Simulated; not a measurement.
Varying the input for CaSi₂Pd₂

All trials start from this input:

```yaml
crystal:
  lattice:
    - [-2.0992535536, 2.0992535536, 4.938489343]
    - [2.0992535536, -2.0992535536, 4.938489343]
    - [2.0992535536, 2.0992535536, -4.938489343]
  atoms:
    - { symbol: Ca, position: [0.0, 0.0, 0.0] }
    - { symbol: Si, position: [0.37880292, 0.37880292, 0.0] }
    - { symbol: Si, position: [0.62119708, 0.62119708, 0.0] }
    - { symbol: Pd, position: [0.25, 0.75, 0.5] }
    - { symbol: Pd, position: [0.75, 0.25, 0.5] }
basis:
  ecutwfc: 420
kpoints:
  mp_grid: { grid: [6, 6, 6] }
hamiltonian:
  xc: pbe
scf:
  occupations: { method: gaussian, width: 0.1 }
output:
  forces: true
  stress: true
  eigenvalues: true
```

Command:

```bash
dft run input.yaml --threads 1 --pin off --max-ram 1331MiB --backend cpu --events-out ev --progress --plain --runs-dir out
```

The run converges in 7 SCF iterations on 30 irreducible k-points: pressure 1.95 GPa, largest force 0.012 eV/Å, no gap.

These settings were drawn at random to show what each does; none of the numbers is a converged property of the crystal. Each trial's input is given as a difference from the reference's; energies are extrapolated to zero smearing where there is one, and pressure is positive in compression.

Question: Trial 1:

```diff
 hamiltonian:
-  xc: pbe
+  xc: rpbe
```

What happens?

Answer: The run converges in 6 SCF iterations on 30 irreducible k-points: pressure 4.73 GPa, largest force 0.112 eV/Å, no gap. Forces of RPBE on these PAW sets can be off by 10 %.

Question: Trial 2 (left-handed cell):

```diff
 crystal:
   lattice:
-    - [-2.0992535536, 2.0992535536, 4.938489343]
-    - [2.0992535536, -2.0992535536, 4.938489343]
-    - [2.0992535536, 2.0992535536, -4.938489343]
+    - [2.0992535536, -2.0992535536, 4.938489343]
+    - [-2.0992535536, 2.0992535536, 4.938489343]
+    - [2.0992535536, 2.0992535536, -4.938489343]
   atoms:
+    - { symbol: Pd, position: [0.75, 0.25, 0.5] }
-    - { symbol: Pd, position: [0.75, 0.25, 0.5] }
 basis:
-  ecutwfc: 420
+  ecutwfc: 280
 kpoints:
-  mp_grid: { grid: [6, 6, 6] }
+  mp_grid: { grid: [1, 7, 5] }
 scf:
+  max_iter: 80
+  convergence: { dr2_threshold: "1e-6 eV" }
```

How does this run end?

Answer: The run converges in 6 SCF iterations on 18 irreducible k-points: energy 254 meV per atom above the reference, pressure 2.81 GPa, largest force 0.415 eV/Å, no gap. It warns that the cutoff lies under the recommended one, 420 eV for these potentials; that the SCF threshold is loose for the forces; that the SCF threshold is loose for the stress; that the mesh lowers the symmetry.

Question: Trial 3:

```diff
 kpoints:
-  mp_grid: { grid: [6, 6, 6] }
+  mp_grid: { kspacing: 0.57 }
 hamiltonian:
+  hubbard: { sites: [{ species: Pd, l: d, u_eff: 2.5 }] }
 scf:
-  occupations: { method: gaussian, width: 0.1 }
+  occupations: { method: tetrahedron }
```

How does this run end?

Answer: The run converges in 10 SCF iterations on 13 irreducible k-points: pressure 2.40 GPa, largest force 0.538 eV/Å, no gap. It warns that the printed bands weren't solved further after the SCF; that the count of filled bands differs between k-points; that forces and stress under tetrahedra may miss the energy's slope. Under a U the state reached may not be the lowest.

Question: Trial 4:

```diff
 crystal:
   lattice:
-    - [-2.0992535536, 2.0992535536, 4.938489343]
-    - [2.0992535536, -2.0992535536, 4.938489343]
-    - [2.0992535536, 2.0992535536, -4.938489343]
+    - [-2.0992535536, 2.0992535536, 4.938489343]
+    - [2.0992535536, -2.0992535536, 4.938489343]
+    - [0.0, 0.0, 9.876978686]
 kpoints:
-  mp_grid: { grid: [6, 6, 6] }
+  mp_grid: { kspacing: -0.2 }
 scf:
+  max_iter: 100
```

How does this run end?

Answer: The program refuses the input:

```text
Error: invalid value for `crystal.lattice`: the lattice is degenerate (Ω = 0 Å³): its volume is under 1e-10 Å³
```

Next try, with these keys changed back:

```diff
 crystal:
   lattice:
-    - [-2.0992535536, 2.0992535536, 4.938489343]
-    - [2.0992535536, -2.0992535536, 4.938489343]
-    - [0.0, 0.0, 9.876978686]
+    - [-2.0992535536, 2.0992535536, 4.938489343]
+    - [2.0992535536, -2.0992535536, 4.938489343]
+    - [2.0992535536, 2.0992535536, -4.938489343]
```

The program refuses the input:

```text
Error: invalid value for `kpoints.mp_grid.kspacing`: must be finite and > 0; got -0.2 Å⁻¹
```

Question: Trial 5:

```diff
 basis:
-  ecutwfc: 420
+  ecutwfc: "25 Ry"
 kpoints:
-  mp_grid: { grid: [6, 6, 6] }
+  mp_grid: { grid: [2, 2, 2] }
 scf:
+  eigensolver: { mixed_precision: false }
+  max_iter: 20
 output:
-  forces: true
-  stress: true
+  forces: false
+  stress: false
```

What happens?

Answer: The run converges in 7 SCF iterations on 4 irreducible k-points: energy 96.2 meV per atom below the reference, no gap. It warns that the cutoff lies under the recommended one, 420 eV for these potentials.

Question: Trial 6:

```diff
 crystal:
+  symmetry: { detect: false }
 kpoints:
-  mp_grid: { grid: [6, 6, 6] }
+  mp_grid: { grid: [2, 2, 2], shift: [0, 0, 0.5] }
```

What does the program give?

Answer: The run converges in 7 SCF iterations on 4 irreducible k-points: energy 12.6 meV per atom above the reference, pressure 3.61 GPa, largest force 0.315 eV/Å, no gap.

Question: Trial 7:

```diff
 basis:
-  ecutwfc: 420
+  ecutwfc: "30 Ry"
 output:
-  eigenvalues: true
+  eigenvalues: false
```

What does the program give?

Answer: The run converges in 7 SCF iterations on 30 irreducible k-points: energy 0.17 meV per atom above the reference, pressure 1.95 GPa, largest force 0.012 eV/Å. It warns that the cutoff lies under the recommended one, 420 eV for these potentials.

Question: Trial 8:

```diff
 kpoints:
-  mp_grid: { grid: [6, 6, 6] }
+  mp_grid: { grid: [4, 4, 4] }
 scf:
+  eigensolver: { real_solve: false }
+  max_iter: 99
```

What happens?

Answer: The run converges in 8 SCF iterations on 13 irreducible k-points: energy 19.5 meV per atom above the reference, pressure 2.11 GPa, largest force 0.348 eV/Å, no gap.

Question: Trial 9:

```diff
 basis:
-  ecutwfc: 420
+  ecutwfc: "30 Ry"
 kpoints:
-  mp_grid: { grid: [6, 6, 6] }
+  mp_grid: { grid: [5, 1, 7] }
 scf:
-  occupations: { method: gaussian, width: 0.1 }
+  occupations: { method: gaussian, width: "0.005 Ry" }
```

What does the program give?

Answer: The run converges in 8 SCF iterations on 18 irreducible k-points: energy 26.7 meV per atom above the reference, pressure 2.51 GPa, largest force 0.446 eV/Å, no gap. It warns that the cutoff lies under the recommended one, 420 eV for these potentials; that the mesh lowers the symmetry.

Question: Trial 10:

```diff
-basis:
-  ecutwfc: 420
+basis: {}
 kpoints:
-  mp_grid: { grid: [6, 6, 6] }
+  mp_grid: { kspacing: 1.3 }
+  band_path: { path: [[0, 0, 0], [0.5, 0, 0], [0.5, 0.5, 0.5]], npoints: 8 }
 scf:
-  occupations: { method: gaussian, width: 0.1 }
+  occupations: { method: gaussian, width: "0.01 Ry" }
+  mixing: { algorithm: anderson, preconditioner: kerker }
+  max_iter: 62
```

What happens?

Answer: The run converges in 9 SCF iterations on 4 irreducible k-points: energy 108 meV per atom below the reference, pressure 0.59 GPa, largest force 1.287 eV/Å, no gap.

Wall times with 5 atoms in the input, where recorded: PBE single point (8 runs), 2 to 12 s each; RPBE single point, 10 s; PBE+U single point, 12 s. They ran on one thread (processor not recorded). Each time covers all that its run computed. The program was a development build.
